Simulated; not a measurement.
A plane-wave DFT run (scalar-relativistic PAW potentials unless the input names others): input and command.

```yaml
crystal:
  lattice:
    - [3.3551803224, 0.0, 0.0]
    - [-1.6775901612, 2.9056713935, 0.0]
    - [0.0, 0.0, 32.4115723039]
  atoms:
    - { symbol: S, position: [0.0, 0.0, 0.4503774699] }
    - { symbol: Mo, position: [0.6666666667, 0.3333333333, 0.5] }
    - { symbol: S, position: [0.3333333333, 0.6666666667, 0.5496225301] }
  periodic: [true, true, false]
basis:
  ecutwfc: 420
kpoints:
  mp_grid: { grid: [18, 18, 1] }
hamiltonian:
  xc: pbe
  dispersion: d3bj
scf:
  occupations: { method: gaussian, width: 0.1 }
  max_iter: 50
output:
  forces: true
  eigenvalues: true
  stress: true
relax:
  adjacent_minimum: "off"
  f_tol: 0.01
  max_steps: 1
```

```bash
dft run input.yaml --threads 2 --pin off --max-ram 5120MiB --backend cpu --events-out ev --progress --plain --runs-dir out
```

Abridged log:
```
Warning: output.stress: scf.convergence.dr2_threshold = 1e-7 eV (the SCF's general default) is looser than the 3e-10 eV advised for a printed stress (1e-10 eV for each atom of the cell: 3). ...
The last accepted step is kept in <dir> (removed where the run ends without a failure and the disk answers)
Pseudopotentials: kind: paw
Pseudopotential: S, paw, valence charge 6, recommended cutoff 420 eV (normal)
Pseudopotential: Mo, paw, valence charge 14, recommended cutoff 420 eV (normal)
Functional definition: PBE
Crystal: 3 atoms, lattice volume = 315.982 Å³
Basis set: ecut = 420 eV, 6217 PW (Γ), exchange–correlation on 48×48×450 points (8 copies of the dense FFT grid, shifted against one another)
Bands: 17, of which v1, the nominal top of the filled ones, is band 13 counted from 1 (12 counted from 0)
Symmetry: 12 space group operations
Space group: P-3m1 (ITA 164), of the structure as read, at distance tolerance 6.8e-5 Å
k-points: 37 of 324
Initial density: superposition of atomic densities (neutral atoms: chi_scale 0, normalization atom), corrected by the library's trained network
Initial wavefunctions: pseudopotential atomic-orbital guess
Functional: x = pbe(κ = 0.804, μ = 0.21951497), c = pbe(β = 0.06672455)
SCF iter   1: F=—  HF=-6762.548949 eV  |F-HF|=—  |Δ(HF+E_count)|=         —  Δρ=2.57e-3  dr2=1.45e-2  ethr=1.77e-3  ⟨swp⟩=12.7  Hψ=5725  notcnv=0
SCF iter   2: F=—  HF=-6762.551381 eV  |F-HF|=—  |Δ(HF+E_count)|=   2.43e-3  Δρ=1.72e-3  dr2=1.69e-2  ethr=5.57e-5  ⟨swp⟩=3.1  Hψ=1760  notcnv=0
SCF iter   3: F=—  HF=-6762.547804 eV  |F-HF|=—  |Δ(HF+E_count)|=   3.58e-3  Δρ=3.58e-4  dr2=1.64e-3  ethr=5.57e-5  ⟨swp⟩=2.8  Hψ=1121  notcnv=0
SCF iter   4: F=—  HF=-6762.547624 eV  |F-HF|=—  |Δ(HF+E_count)|=   1.80e-4  Δρ=9.66e-5  dr2=2.14e-5  ethr=6.32e-6  ⟨swp⟩=2.6  Hψ=1185  notcnv=0
SCF iter   5: F=—  HF=-6762.547412 eV  |F-HF|=—  |Δ(HF+E_count)|=   2.13e-4  Δρ=2.23e-5  dr2=1.43e-6  ethr=8.22e-8  ⟨swp⟩=3.9  Hψ=1593  notcnv=0
SCF iter   6: F=-6762.547412 eV  HF=-6762.547412 eV  |F-HF|=3.16e-8  |Δ(HF+E_count)|=   1.24e-7  Δρ=4.02e-6  dr2=4.26e-8  ethr=3.85e-10  ⟨swp⟩=10.3  Hψ=4954  notcnv=0
SCF 1 converged in 6 iterations: F = -6762.547412 eV  dr2 = 4.26e-8
relax step   1: F+E_penalty+E_count = -6762.54741185 eV  Δ(F+E_penalty+E_count) = +0.000e0 eV  max|allowed force component| = 1.420e0 eV/Å  Δτ_max = 0.0000 Å  (6 SCF iters, accepted)
Step failed. What follows is not a result of the run: it is the report of the last solve that finished, which converged after 6 SCF iterations.
Free energy (F): -6762.547412 eV
Harris-Foulkes:  -6762.547412 eV  (|F-HF|=3.16e-8)
Internal energy: -6762.542830 eV  (E = F + TS)
E sigma→0 (E₀):  -6762.545121 eV
Entropy (-TS):   -0.004582 eV (-1.527 meV/atom)
Fermi energy:    -5.297521 eV
  E_disp       = -0.836965  (pairwise vdW)
--- Forces (eV/Å), atoms counted from 1 ---
  atom   1  S      0.00000000     0.00000000     1.42022424
  atom   2  Mo     0.00000000     0.00000000     0.00000000
  atom   3  S      0.00000000     0.00000000    -1.42022424
--- 2D stress c σ (N/m, compression-positive) ---
       -8.951866       0.000000       0.000000
        0.000000      -8.951866       0.000000
        0.000000       0.000000       0.000000
  P = ½ c Tr σ = -8.9519 N/m
  the weakly bound empty levels are not read free of the cell's end (walk_step)
End of that report.
this run last wrote the structure of step 1 to <dir>
```

Q: Find the fault.

A: The fault is too few relaxation steps (relax.max_steps: 40 → 1, the first being the value of the sound run). Setting it back cures it. The log, from which this was withheld above, says: «Error: geometry relaxation did not converge after 1 steps: max|allowed force component| = 1.42e0 eV/Å (threshold 1.0e-2). Raise `relax.max_steps` over both its present limit and 1, loosen `relax.f_tol`, or start from a geometry closer to equilibrium. Where this run's directory can be resumed (`checkpoint.write`), a resume goes on for up to `relax.max_steps` more» The run stopped without converging. A reference run from the same start on usual settings converged, and the end of its own relaxation has largest force 0.002 eV/Å, no gap on the mesh.

The run took 6.4 s on 2 threads of AMD EPYC 7R43 64-Core Processor (Zen 3), on a shared host, peak memory 0.61 GiB.